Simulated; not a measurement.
Start of a relaxation, (100) slab as cut from the bulk (ReB2, P6_3/mmc (No. 194)):

```
CELL_PARAMETERS angstrom
2.90987 0.00000 0.00000
0.00000 7.49676 0.00000
0.00000 0.00000 23.40006
ATOMIC_POSITIONS crystal
Re 0.00000 0.75000 0.32051
B 0.00000 0.45238 0.32051
B 0.00000 0.04762 0.32051
Re 0.50000 0.25000 0.35641
B 0.50000 0.95238 0.35641
B 0.50000 0.54762 0.35641
Re 0.50000 0.75000 0.42820
B 0.50000 0.45238 0.42820
B 0.50000 0.04762 0.42820
Re 0.00000 0.25000 0.46410
B 0.00000 0.95238 0.46410
B 0.00000 0.54762 0.46410
Re 0.00000 0.75000 0.53590
B 0.00000 0.45238 0.53590
B 0.00000 0.04762 0.53590
Re 0.50000 0.25000 0.57180
B 0.50000 0.95238 0.57180
B 0.50000 0.54762 0.57180
Re 0.50000 0.75000 0.64359
B 0.50000 0.45238 0.64359
B 0.50000 0.04762 0.64359
Re 0.00000 0.25000 0.67949
B 0.00000 0.95238 0.67949
B 0.00000 0.54762 0.67949
```

All numbers below come from DFT PBE, scalar-relativistic, plane waves, PAW. Settings: cutoff 420 eV, Γ-centred mesh 12×5×1 on the computed 24-atom cell, Gaussian smearing of 0.10 eV; no spin polarisation. The cell repeats along c with a dipole correction in the vacuum.

All atoms are free. The cell is fixed. Force threshold 0.02 eV/Å.

Q: Where does it end?

A: The energy falls by 0.934 eV in 6 steps, to:

```
CELL_PARAMETERS angstrom
2.90987 0.00000 0.00000
0.00000 7.49676 0.00000
0.00000 0.00000 23.40006
ATOMIC_POSITIONS crystal
Re 0.00000 0.75000 0.32668
B 0.00000 0.45485 0.32691
B 0.00000 0.04515 0.32691
Re 0.50000 0.25000 0.35665
B 0.50000 0.95251 0.35309
B 0.50000 0.54749 0.35309
Re 0.50000 0.75000 0.42840
B 0.50000 0.45393 0.42814
B 0.50000 0.04607 0.42814
Re 0.00000 0.25000 0.46254
B 0.00000 0.95170 0.46425
B 0.00000 0.54830 0.46425
Re 0.00000 0.75000 0.53746
B 0.00000 0.45170 0.53575
B 0.00000 0.04830 0.53575
Re 0.50000 0.25000 0.57160
B 0.50000 0.95393 0.57186
B 0.50000 0.54607 0.57186
Re 0.50000 0.75000 0.64335
B 0.50000 0.45251 0.64691
B 0.50000 0.04749 0.64691
Re 0.00000 0.25000 0.67332
B 0.00000 0.95485 0.67309
B 0.00000 0.54515 0.67309
```

Spin-orbit coupling is left out, which matters for the bands of heavy elements.

Wall times: PBE cell relaxation (6 atoms), 12 s; PBE relaxation (24 atoms), 5.2 min. They ran on 4 threads of Arm Neoverse V2. Launch command: `dft run input.yaml --threads 4 --pin off --max-ram 10240MiB --backend cpu --events-out ev --progress --plain --runs-dir out`. This isn't a like-for-like benchmark. The hosts were shared, so the times are rough. The program was a development build.
